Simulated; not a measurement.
# ErC2 (I4/mmm): single point with PBE

Aim: the single point of ErC2 with PBE.

Program: an electronic-structure code. These are calculated values, not measurements. Logs are shortened: lines on timing, memory, paths and dates and some standing lists are left out, and cuts for length are marked.

## (1) The crystal as given

The structure is tetragonal, space group I4/mmm (No. 139). Conventional cell: a = 3.626 Å, b = 3.626 Å, c = 6.148 Å, α = 90.00°, β = 90.00°, γ = 90.00°. Er (site symmetry 4/mmm) is surrounded by 10 C at 2.42 to 2.65 Å. C (site symmetry 4mm) has 1 C at 1.31 Å as nearest neighbours.

The cell comes from a database or a generator and needn't be the stable form of this composition.

## (2) Single point, PBE, collinear spin, ferromagnetic start

input.yaml

```yaml
crystal:
  lattice:
    - [-1.812858, 1.812858, 3.074088]
    - [1.812858, -1.812858, 3.074088]
    - [1.812858, 1.812858, -3.074088]
  atoms:
    - { symbol: Er, position: [0.0, 0.0, 0.0], spin: 4.5 }
    - { symbol: C, position: [0.393853, 0.393853, 0.0] }
    - { symbol: C, position: [0.606147, 0.606147, 0.0] }
hamiltonian:
  xc: pbe
  pseudopotentials: { kind: paw }
magnetization:
  spin_polarized: true
kpoints:
  mp_grid: { grid: [10, 10, 10] }
scf:
  occupations: { method: fermi_dirac, width: 0.05 }
output:
  forces: true
  stress: true
  eigenvalues: true
```

Potentials or basis: built-in PAW.

The run is started by

```
$ dft run input.yaml --threads 2 --pin off --max-ram 5120MiB --backend cpu --events-out ev --progress --plain --runs-dir out
```

The program printed:

```text
Warning: where an SCF of this run starts from atoms to list the orders of its open shells, Er (site 0, from 0) starts with 2.52 μB on its 4f shell and 0.52 μB on its 5d shell, in the place of the 4.50 μB that the deck gives it: its open shells can hold no more by Hund's first rule. To start from spheres of the given moment, type scf.initial_density.shell_occupations: []
Warning: RAYON_NUM_THREADS=2 ignored (pool sized by the plan → 2); use --threads N
Engine: dft, aarch64-unknown-linux-gnu
Pseudopotentials: kind: paw
Pseudopotential: Er, paw, valence charge 22, recommended cutoff 420 eV (normal), Er.paw
Pseudopotential: C, paw, valence charge 4, recommended cutoff 420 eV (normal), C.paw
Functional definition: PBE
  parameter kappa = 0.804
  parameter beta = 0.06672455060314922
  exchange = pbe_x(kappa = kappa, mu = beta*pi^2/3)
  correlation = pbe_c(beta = beta)
Crystal: 3 atoms, lattice volume = 40.411 Å³
Basis set: ecut = 420 eV, 767 PW (Γ), exchange–correlation on 54×54×54 points (8 copies of the dense FFT grid, shifted against one another)
Bands: 22, of which v1, the nominal top of the filled ones, is band 15 counted from 1 (14 counted from 0)
Symmetry: 16 space group operations
Space group: I4/mmm (ITA 139), of the structure as read, at distance tolerance 3.4e-5 Å
Magnetic group: BNS 139.531 (UNI 1191), of the structure as read, at distance tolerance 3.4e-5 Å
k-points: 102 of 1000
Non-local potential: Er, projectors of the file, l = 0: 3, l = 1: 2, l = 2: 2, l = 3: 3
Non-local potential: C, projectors of the file, l = 0: 2, l = 1: 2, l = 2: 1
PAW form: soft (Blöchl's): semilocal exchange-correlation on the pseudo side does not see the compensation charge
PAW one-centre angular grid: Er, 590 points (default); XC on 64 Gauss nodes
PAW one-centre angular grid: C, 110 points (default); XC on 64 Gauss nodes
Initial density: superposition of atomic densities (chi_scale 0.1, normalization cell, long waves kept (reshape's long-wave potential 0.00 eV rms))
Starting moments: Σ|m| = 4.5 μB on 1 of 3 sites
Initial wavefunctions: pseudopotential atomic-orbital guess
Functional: x = pbe(κ = 0.804, μ = 0.2195149727645171), c = pbe(β = 0.06672455060314922)
SCF iter   1: F=—  HF=-12589.776539 eV  |F-HF|=—  |Δ(HF+E_count)|=         —  Δρ=4.31e-2 (↑4.20e-2 ↓4.31e-2)  dr2=2.40e0  dr2_m=3.09e-2  M=2.448 μB ∫|m|=2.559 μB  β_m=0.30  ethr=3.10e-3  ⟨swp⟩=5.3  Hψ=19162  notcnv=0
Mixer restart at iter 1: flushing history
preconditioner: auto → Kerker (q_TF=auto, 2.596 Å⁻¹)  [metal: Δε(μ)=0.000 eV  Ē_g=12.017 eV  σ=0.050 eV  W_gap=0.00  n_scr=14 (ndim 8)  ℏωp=30.9 eV  f_vac=0.000  D(μ)=21.28/eV (n_scr^D=620)]
spin=Collinear: Kerker preconditioning applied to the charge; magnetization (m = ρ↑ − ρ↓) channel mixes plain (no charge-response kernel on spin).
SCF iter   2: F=—  HF=-12589.426577 eV  |F-HF|=—  |Δ(HF+E_count)|=   3.50e-1  Δρ=3.12e-2 (↑3.08e-2 ↓3.12e-2)  dr2=1.27e0  dr2_m=1.68e-2  M=2.436 μB ∫|m|=2.555 μB  β_m=0.65  ethr=3.10e-3  ⟨swp⟩=2.2  Hψ=6858  notcnv=0  defer=116
SCF iter   3: F=—  HF=-12589.217566 eV  |F-HF|=—  |Δ(HF+E_count)|=   2.09e-1  Δρ=1.08e-2 (↑6.50e-3 ↓1.08e-2)  dr2=7.43e-2  dr2_m=2.52e-3  M=2.430 μB ∫|m|=2.599 μB  β_m=0.53  ethr=3.10e-3  ⟨swp⟩=2.4  Hψ=8114  notcnv=0  defer=201
SCF iter   4: F=—  HF=-12589.063152 eV  |F-HF|=—  |Δ(HF+E_count)|=   1.54e-1  Δρ=4.04e-3 (↑3.73e-3 ↓4.04e-3)  dr2=1.63e-2  dr2_m=6.50e-4  M=2.416 μB ∫|m|=2.587 μB  β_m=0.71  ethr=2.48e-4  ⟨swp⟩=3.2  Hψ=11022  notcnv=0  defer=189
SCF iter   5: F=—  HF=-12589.069187 eV  |F-HF|=—  |Δ(HF+E_count)|=   6.03e-3  Δρ=1.46e-3 (↑1.04e-3 ↓1.46e-3)  dr2=2.37e-3  dr2_m=1.40e-4  M=2.424 μB ∫|m|=2.601 μB  β_m=0.85  ethr=5.44e-5  ⟨swp⟩=2.1  Hψ=7511  notcnv=0  defer=192
SCF iter   6: F=—  HF=-12589.070066 eV  |F-HF|=—  |Δ(HF+E_count)|=         —  Δρ=1.89e-2 (↑1.74e-3 ↓1.89e-2)  dr2=1.88e-2  dr2_m=3.42e-2  M=2.493 μB ∫|m|=2.636 μB  β_m=0.85  ethr=7.89e-6  ⟨swp⟩=2.1  Hψ=6470  notcnv=0  defer=193
[... 40 lines left out ...]
SCF iter  16: F=—  HF=-12589.472271 eV  |F-HF|=—  |Δ(HF+E_count)|=   3.35e-3  Δρ=1.99e-3 (↑1.44e-3 ↓1.99e-3)  dr2=3.06e-3  dr2_m=7.19e-5  M=2.528 μB ∫|m|=2.671 μB  β_m=0.97  ethr=4.44e-6  ⟨swp⟩=3.1  Hψ=31077  notcnv=0  defer=599
SCF iter  17: F=—  HF=-12589.470084 eV  |F-HF|=—  |Δ(HF+E_count)|=   2.19e-3  Δρ=9.66e-4 (↑4.69e-4 ↓9.66e-4)  dr2=4.85e-4  dr2_m=4.34e-5  M=2.526 μB ∫|m|=2.665 μB  β_m=0.56  ethr=4.44e-6  ⟨swp⟩=3.0  Hψ=27530  notcnv=0  defer=597
SCF iter  18: F=—  HF=-12589.470250 eV  |F-HF|=—  |Δ(HF+E_count)|=         —  Δρ=4.63e-4 (↑1.27e-4 ↓4.63e-4)  dr2=3.38e-5  dr2_m=1.66e-5  M=2.526 μB ∫|m|=2.666 μB  ethr=1.62e-6  ⟨swp⟩=2.0  Hψ=22724  notcnv=0  defer=592
Mixer restart at iter 18: flushing history
SCF iter  19: F=—  HF=-12589.560060 eV  |F-HF|=—  |Δ(HF+E_count)|=         —  Δρ=2.18e-5 (↑1.04e-5 ↓2.18e-5)  dr2=2.29e-7  dr2_m=2.30e-8  M=2.535 μB ∫|m|=2.669 μB  β_m=0.99  ethr=1.60e-8  ⟨swp⟩=7.0  Hψ=46426  notcnv=0  defer=586
SCF iter  20: F=—  HF=-12589.560060 eV  |F-HF|=—  |Δ(HF+E_count)|=   4.00e-7  Δρ=1.58e-5 (↑1.38e-5 ↓1.58e-5)  dr2=2.10e-7  dr2_m=2.96e-9  M=2.535 μB ∫|m|=2.669 μB  β_m=0.99  ethr=7.63e-10  ⟨swp⟩=2.8  Hψ=29550  notcnv=0  defer=585
SCF iter  21: F=—  HF=-12589.560060 eV  |F-HF|=—  |Δ(HF+E_count)|=   1.46e-7  Δρ=1.59e-5 (↑8.41e-6 ↓1.59e-5)  dr2=1.83e-7  dr2_m=6.17e-9  M=2.536 μB ∫|m|=2.669 μB  β_m=0.82  ethr=7.01e-10  ⟨swp⟩=3.0  Hψ=23643  notcnv=0  defer=584
SCF iter  22: F=—  HF=-12589.560060 eV  |F-HF|=—  |Δ(HF+E_count)|=   5.88e-8  Δρ=7.39e-6 (↑4.23e-6 ↓7.39e-6)  dr2=4.02e-8  dr2_m=1.44e-9  M=2.536 μB ∫|m|=2.669 μB  β_m=0.91  ethr=6.10e-10  ⟨swp⟩=2.3  Hψ=19167  notcnv=0  defer=585
SCF iter  23: F=—  HF=-12589.560060 eV  |F-HF|=—  |Δ(HF+E_count)|=   1.18e-9  Δρ=1.84e-6 (↑7.53e-7 ↓1.84e-6)  dr2=7.98e-10  dr2_m=2.32e-10  M=2.536 μB ∫|m|=2.669 μB  β_m=0.96  ethr=1.34e-10  ⟨swp⟩=2.0  Hψ=21173  notcnv=0  defer=585
SCF iter  24: F=-12589.560060 eV  HF=-12589.560060 eV  |F-HF|=1.13e-9  |Δ(HF+E_count)|=   1.35e-8  Δρ=2.21e-6 (↑4.03e-7 ↓2.21e-6)  dr2=9.34e-10  dr2_m=5.01e-10  M=2.536 μB ∫|m|=2.669 μB  ethr=2.66e-12  ⟨swp⟩=6.1  Hψ=56355  notcnv=0
SCF 2 converged in 24 iterations: F = -12589.560060 eV  dr2 = 9.34e-10
Symmetry: 2 space group operations
k-points: 504 of 1000
Initial density: read from a saved state, or passed on in memory by an earlier SCF of this step, an earlier step, the calling program or the single point that the run made first
Starting moments: Σ|m| = 4.5 μB on 1 of 3 sites; this step starts from the density that it was given
Initial wavefunctions: those read from a saved state, or passed on in memory by an earlier step or the calling program
iter 1 solved again at ethr=3.12e-12 eV; its pass at ethr=3.33e-6 eV (dr2=9.36e-10 eV) is discarded
SCF iter   1: F=—  HF=-12589.560060 eV  |F-HF|=—  |Δ(HF+E_count)|=         —  Δρ=2.21e-6 (↑4.03e-7 ↓2.21e-6)  dr2=9.37e-10  dr2_m=5.00e-10  M=2.536 μB ∫|m|=2.669 μB  ethr=3.12e-12  ⟨swp⟩=1.0  Hψ=139403  notcnv=0
preconditioner: auto → Kerker (q_TF=auto, 2.596 Å⁻¹)  [metal: Δε(μ)=0.005 eV  Ē_g=12.091 eV  σ=0.050 eV  W_gap=0.03  n_scr=14 (ndim 8)  ℏωp=30.9 eV  f_vac=0.000  D(μ)=3.48/eV (n_scr^D=34)]
spin=Collinear: Kerker preconditioning applied to the charge; magnetization (m = ρ↑ − ρ↓) channel mixes plain (no charge-response kernel on spin).
SCF iter   2: F=—  HF=-12589.559988 eV  |F-HF|=—  |Δ(HF+E_count)|=   7.22e-5  Δρ=1.02e-4 (↑6.16e-5 ↓1.02e-4)  dr2=1.63e-6  dr2_m=1.41e-6  M=2.535 μB ∫|m|=2.669 μB  ethr=3.33e-6  ⟨swp⟩=1.8  Hψ=120002  notcnv=0
SCF iter   3: F=—  HF=-12589.560005 eV  |F-HF|=—  |Δ(HF+E_count)|=   1.70e-5  Δρ=4.54e-5 (↑8.94e-6 ↓4.54e-5)  dr2=9.33e-7  dr2_m=1.34e-7  M=2.536 μB ∫|m|=2.669 μB  ethr=5.12e-8  ⟨swp⟩=1.8  Hψ=58618  notcnv=0
SCF iter   4: F=-12589.560060 eV  HF=-12589.560060 eV  |F-HF|=4.67e-9  |Δ(HF+E_count)|=   5.50e-5  Δρ=4.35e-6 (↑6.54e-7 ↓4.35e-6)  dr2=5.43e-9  dr2_m=1.69e-9  M=2.535 μB ∫|m|=2.669 μB  ethr=3.33e-10  ⟨swp⟩=2.1  Hψ=62839  notcnv=0
an SCF along what the orbitals of the run's state read of its open shells (or to have them read: on a GPU, or by another smearing), with 14 of the crystal's symmetry operations given up (504 k-points in place of 102), reached no lower state that the run goes on to. This is no proof of a minimum
SCF converged after 24 iterations
Magnetization: 2.5355 μB (16.2678 up, 13.7322 down)
Absolute magnetization: 2.6638 μB (∫|ρ↑−ρ↓|, with the PAW one-centre terms)
Spin contamination: 0.0709 ħ² per cell (⟨S²⟩ above its minimum at these occupations)
Per-site moments (μB) at R_I (Å): [(2.584417350042807, 0.9988594943778001), (-0.005492698723515095, 0.5384036112444001), (-0.005492698723515118, 0.5384036112444001)]
Free energy (F): -12589.560060 eV
Harris-Foulkes:  -12589.560060 eV  (|F-HF|=1.13e-9)
Internal energy: -12589.529811 eV  (E = F + TS)
E sigma→0 (E₀):  -12589.544936 eV
Entropy (-TS):   -0.030249 eV (-10.083 meV/atom)
Fermi energy:    12.895766 eV
--- Per-component energies (eV) ---
  E_band       = 62.413176
  E_kinetic    = 557.698161
  E_local      = -4592.198512  (includes V_loc(G=0)·N_el)
  E_nonlocal   = 717.568677
  E_hartree    = 1933.394639
  E_xc         = -293.635459
  E_vxc        = -350.019282  (∫ρ·V_xc dr)
  E_paw        = -7321.096616  (= ΣΔE_a)
  E_vpaw       = -137.423086  (= ΣTr[D̂ρ^β])
  E_aug_tail   = 0.000014  (compensation charges beyond the density's cutoff)
  E_ewald      = -3591.260716
  E_smearing   = -0.030249  (= −TS)
  E_closure    = 0.000000  (closes the sum)
  Σ components = -12589.560060   (vs F -12589.560060, Δ=0.00e0)
--- Forces (eV/Å), atoms counted from 1 ---
  atom   1  Er     0.00000000     0.00000000     0.00000000
  atom   2  C      0.00000000     0.01202493     0.91665118
  atom   3  C      0.00000000    -0.01202493    -0.91665118
  max |Σ_I F_I| component: 1.11e-16 eV/Å
--- Stress (GPa, compression-positive) ---
        4.159343       0.000000       0.000000
        0.000000       4.486867      -0.414967
        0.000000      -0.415780      -0.789283
  P = ⅓ Tr σ = 2.6190 GPa (26.190 kbar)
--- Band table (eV; the first three rows and the last of 564) ---
  k-point 0 ↑: bands = ["-36.4773", "-10.4601", "-10.4394", "-10.2730", "-2.4432", "7.3493", "8.0588", "9.2120", "9.3584", "9.9753", "10.3337", "10.3634", "10.7086", "10.8058", "11.0960", "11.2433", "12.9399", "12.9450", "14.2582", "16.2737", "17.1747", "21.7470"]
  k-point 1 ↑: bands = ["-36.4747", "-10.5039", "-10.4689", "-10.2809", "-2.2908", "7.3263", "7.9386", "9.0936", "9.2925", "9.9143", "10.1751", "10.3154", "10.6866", "10.7547", "10.8771", "11.0754", "12.6229", "13.5907", "14.8578", "16.6994", "18.1075", "21.3784"]
  k-point 2 ↑: bands = ["-36.4677", "-10.6144", "-10.5295", "-10.3016", "-1.9848", "7.1818", "7.7009", "8.8779", "9.2606", "9.8290", "9.9646", "10.2193", "10.6337", "10.6945", "10.7323", "10.9485", "11.9230", "15.1003", "16.2874", "17.2149", "19.6574", "20.3619"]
  k-point 281 ↓: bands = ["-35.3359", "-9.8245", "-9.7385", "-9.7287", "-2.0156", "6.0522", "9.2147", "9.2430", "10.6154", "11.9512", "11.9625", "12.0112", "12.0922", "12.9401", "13.0520", "13.0878", "13.1984", "17.3373", "17.5367", "17.5432", "18.2194", "19.6710"]
```

Run time: 3 min. Hardware: 2 threads of Arm Neoverse V2, shared host; peak memory 2.3 GiB.

Results:

```
Free energy            : -12589.5601 eV
Pressure               : 2.6 GPa
Band gap on the k mesh : none (metal or under the smearing width)
Net moment             : 2.54 μB per cell
Absolute moment        : 2.66 μB per cell
Site moments           : Er +2.58; C -0.01 μB
```

Levels at points of the mesh, in eV from the Fermi level:
Spin up:
| k point | band 12 | band 13 | band 14 | band 15 | band 16 | band 17 | band 18 | band 19 | band 20 | band 21 |
| --- | --- | --- | --- | --- | --- | --- | --- | --- | --- | --- |
| (0.00, 0.00, 0.00) | -2.53 | -2.19 | -2.09 | -1.80 | -1.65 | 0.04 | 0.05 | 1.36 | 3.38 | 4.28 |
| (0.00, 0.00, -0.50) | -2.81 | -2.39 | -2.29 | -2.23 | -2.18 | -1.97 | 3.30 | 5.68 | 6.97 | 7.02 |
| (0.00, -0.50, 0.00) | -2.62 | -2.33 | -2.25 | -2.24 | -2.03 | 2.63 | 3.56 | 4.44 | 4.99 | 5.02 |
| (0.00, -0.50, -0.50) | -2.43 | -2.31 | -2.29 | -2.20 | -2.19 | 2.63 | 3.55 | 4.44 | 4.99 | 5.02 |
| (-0.50, 0.00, 0.00) | -2.84 | -2.32 | -2.31 | -2.17 | -1.94 | 2.63 | 3.55 | 4.43 | 4.99 | 5.02 |
| (-0.50, -0.50, -0.50) | -2.30 | -2.22 | -2.22 | -2.05 | -1.93 | -0.06 | 4.30 | 4.64 | 4.64 | 5.03 |
Spin down:
| k point | band 10 | band 11 | band 12 | band 13 | band 14 | band 15 | band 16 | band 17 | band 18 | band 19 |
| --- | --- | --- | --- | --- | --- | --- | --- | --- | --- | --- |
| (0.00, 0.00, 0.00) | -0.93 | -0.90 | -0.78 | -0.69 | 0.08 | 0.09 | 0.18 | 0.42 | 0.49 | 1.52 |
| (0.00, 0.00, -0.50) | -2.38 | -1.06 | -0.97 | -0.95 | -0.74 | 0.16 | 0.20 | 0.33 | 3.36 | 5.96 |
| (0.00, -0.50, 0.00) | -1.10 | -1.01 | -1.00 | -0.85 | -0.05 | 0.15 | 0.25 | 2.81 | 3.61 | 4.64 |
| (0.00, -0.50, -0.50) | -1.11 | -1.06 | -0.95 | -0.92 | -0.03 | 0.17 | 0.30 | 2.81 | 3.60 | 4.63 |
| (-0.50, 0.00, 0.00) | -1.11 | -1.08 | -0.88 | -0.79 | -0.09 | 0.14 | 0.19 | 2.85 | 3.61 | 4.64 |
| (-0.50, -0.50, -0.50) | -0.94 | -0.93 | -0.88 | -0.80 | 0.04 | 0.16 | 0.19 | 0.30 | 4.44 | 4.64 |

Caveat: the magnetic or orbital state may not be the lowest; spin-orbit coupling is left out, which moves the levels of the heavy elements; without U or exact exchange the f levels are misplaced, which can close gaps and shift moments and volumes. The state reached can hang on the start; a lower one may exist.
